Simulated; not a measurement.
# LuAl2Ge2 (P-3m1): zero-pressure volume and bulk modulus with PBE + D4

The task here is to estimate one member of a computed series from the others.

Computed with an electronic-structure code (DFT PBE + D4, scalar-relativistic, plane waves, PAW, unless a step's input says otherwise).

2 further runs of the same task are left out: 1 that didn't finish, 1 set aside as unsound or not needed. Runs told in other sessions of the task aren't counted.

## The structure to begin with

It takes space group P-3m1 (No. 164, trigonal). Conventional cell: a = 4.212 Å, b = 4.212 Å, c = 6.452 Å, α = 90.00°, β = 90.00°, γ = 120.00°. Lu (site symmetry -3m) has 6 Ge at 2.91 Å and 6 Al at 3.33 Å in its first shell of neighbours. Al (site symmetry 3m) is surrounded by 4 Ge at 2.52 to 2.57 Å. Ge (site symmetry 3m) has 4 Al at 2.52 to 2.57 Å and 3 Lu at 2.91 Å in its first shell of neighbours.

As a file:

```
CELL_PARAMETERS angstrom
4.21221 0.00000 0.00000
-2.10610 3.64788 0.00000
0.00000 0.00000 6.45205
ATOMIC_POSITIONS crystal
Lu 0.00000 0.00000 0.00000
Al 0.33333 0.66667 0.64743
Al 0.66667 0.33333 0.35257
Ge 0.33333 0.66667 0.24870
Ge 0.66667 0.33333 0.75130
```

At PBE, an earlier run found 2.42 GPa for this cell of 19.828 Å³/atom (6×6×4 mesh), metallic.

The first run:

The input, input.yaml:

```yaml
crystal:
  lattice:
    - [4.2122050418, 0.0, 0.0]
    - [-2.1061025209, 3.6478765721, 0.0]
    - [0.0, 0.0, 6.4520535233]
  atoms:
    - { symbol: Lu, position: [0.0, 0.0, 0.0] }
    - { symbol: Al, position: [0.3333333333, 0.6666666667, 0.6474324116] }
    - { symbol: Al, position: [0.6666666667, 0.3333333333, 0.3525675884] }
    - { symbol: Ge, position: [0.3333333333, 0.6666666667, 0.2486995871] }
    - { symbol: Ge, position: [0.6666666667, 0.3333333333, 0.7513004129] }
basis:
  ecutwfc: 420
  ecutrho_ratio: 4
kpoints:
  mp_grid: { grid: [6, 6, 4] }
hamiltonian:
  xc: pbe
  dispersion: d4
scf:
  occupations: { method: gaussian, width: 0.05 }
output:
  forces: true
  stress: true
  eigenvalues: true
relax:
  f_tol: 0.02
  max_steps: 40
  cell: { stress_tol: 0.2, fix: [volume] }
```

Command:

```console
dft run input.yaml --threads 8 --pin off --max-ram 12288MiB --backend cpu --events-out ev --progress --plain --runs-dir out
```

Steps of the session up to this table: At the given cell; Stepping to 19.749 Å³/atom; Stepping to 19.796 Å³/atom; Volume × 0.98 of the new zero; Volume × 1.02 of the new zero; Volume × 0.96 of the new zero; Volume × 1.04 of the new zero.

One table of the session follows, with a row left open; its other results are not shown here.

It belongs to the step «Energy and pressure against volume». 

| volume (Å³/atom) | energy (meV/atom) | pressure (GPa) |
| --- | --- | --- |
| 19.004 | 8.51 | 3.56 |
| 19.400 | ? | ? |
| 19.796 | 0.00 | 0.00 |
| 20.192 | 1.89 | -1.51 |
| 20.588 | 7.36 | -2.86 |

**Question.** Estimate the row for volume (Å³/atom) = 19.400.

Worked estimate for «energy (meV/atom)». A straight line through the neighbours (19.004, 8.51) and (19.796, 0.00) gives 8.51 + (0.00 − 8.51) × (19.400 − 19.004) / (19.796 − 19.004) = 4.26; a parabola fitted to 3 rows on both sides gives 2.21.

**Answer.** energy (meV/atom): 2.06; pressure (GPa): 1.68. In «energy (meV/atom)» the line misses by +2.20 and the parabola by +0.15.

Timing: 8 of the runs behind this (inputs of 5 atoms) took 2 to 5.1 s of wall time each (median 2.9 s), on 8 threads of Arm Neoverse V2. For example: PBE fixed-volume relaxation, 5.1 s. The hosts were shared with other jobs. The program was a development build.
